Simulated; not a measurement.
**Debugging a calculation of HgTe**

Someone meant to compute HgTe with r2SCAN, plane waves and PAW and wrote this input.

```yaml
crystal:
  lattice:
    - [4.6554375016, 0.0, 0.0]
    - [-2.3277187508, 4.0317271421, 0.0]
    - [0.0, 0.0, 10.42318864]
  atoms:
    - { symbol: Hg, position: [0.31614153, 0.31614153, 0.0] }
    - { symbol: Hg, position: [0.0, 0.68385847, 0.6666666667] }
    - { symbol: Hg, position: [0.68385847, 0.0, 0.3333333333] }
    - { symbol: Te, position: [0.48557095, 0.48557095, 0.5] }
    - { symbol: Te, position: [0.0, 0.51442905, 0.1666666667] }
    - { symbol: Te, position: [0.51442905, 0.0, 0.8333333333] }
basis:
  ecutwfc: 500
kpoints:
  mp_grid: { grid: [6, 6, 4] }
hamiltonian:
  xc: r2scan
scf:
  occupations: { method: gaussian, width: 0.02 }
  max_iter: 3
output:
  forces: true
  stress: true
  eigenvalues: true
```

Command:

```bash
dft run input.yaml --threads 1 --pin off --max-ram 2560MiB --backend cpu --events-out ev --progress --plain --runs-dir out
```

From the log (HF is the Harris–Foulkes energy, dr2 the density residual in eV):

```text
Pseudopotential: Hg, paw, valence charge 20, recommended cutoff 500 eV (meta_gga)
Pseudopotential: Te, paw, valence charge 16, recommended cutoff 500 eV (meta_gga)
Crystal: 6 atoms, lattice volume = 195.638 Å³
Basis set: ecut = 500 eV, 4977 PW (Γ), exchange–correlation on 144×144×320 points (64 copies of the dense FFT grid, shifted against one another)
Bands: 65, of which v1, the nominal top of the filled ones, is band 54 counted from 1 (53 counted from 0)
Symmetry: 6 space group operations
Space group: P3121 (ITA 152), of the structure as read, at distance tolerance 5.8e-5 Å
k-points: 24 of 144 (time reversal used)
PAW frozen core: Hg, regenerated for the run's functional (the file was generated under x = pbe(κ = 0.804, μ = 0.2195), c = pbe(β = 0.0667))
PAW frozen core: Te, regenerated for the run's functional (the file was generated under x = pbe(κ = 0.804, μ = 0.2195), c = pbe(β = 0.0667))
Initial density: superposition of atomic densities, corrected by the library's trained network
SCF iter   1: HF=-62468.921250 eV  Δρ=6.28e-3  dr2=5.18e-2  dr2_τ=4.55e-2
SCF iter   2: HF=-62468.927282 eV  Δρ=3.06e-3  dr2=9.34e-3  dr2_τ=2.08e-3
SCF iter   3: HF=-62468.929614 eV  Δρ=9.30e-4  dr2=1.21e-3  dr2_τ=5.14e-5
Error: did not converge after 3 iterations: dr2 = 1.21e-3 (threshold 1.00e-7), under the density mixer `msr1`, which `scf.mixing.algorithm: auto` chose by the deck's other keys (type `scf.mixing.algorithm: msr1` to keep it); raise `scf.max_iter`, which need not help a stalled SCF …
```

Question: What is wrong, and how is it cured?

Answer: The fault is too few SCF iterations allowed. The limit came before the density residual met its threshold. The cure is a higher or no limit.

Mended input, as a difference:

```diff
 scf:
-  max_iter: 3
```

The mended run converges, with a gap on the mesh of 0.87 eV, a largest force of 0.032 eV/Å.

The mended run took 120 s on 1 thread of Intel(R) Xeon(R) Processor @ 2.50GHz (Skylake/Cascade Lake), with other jobs on the host, peak memory 0.93 GiB.

This form isn't the usual stable structure of the compound.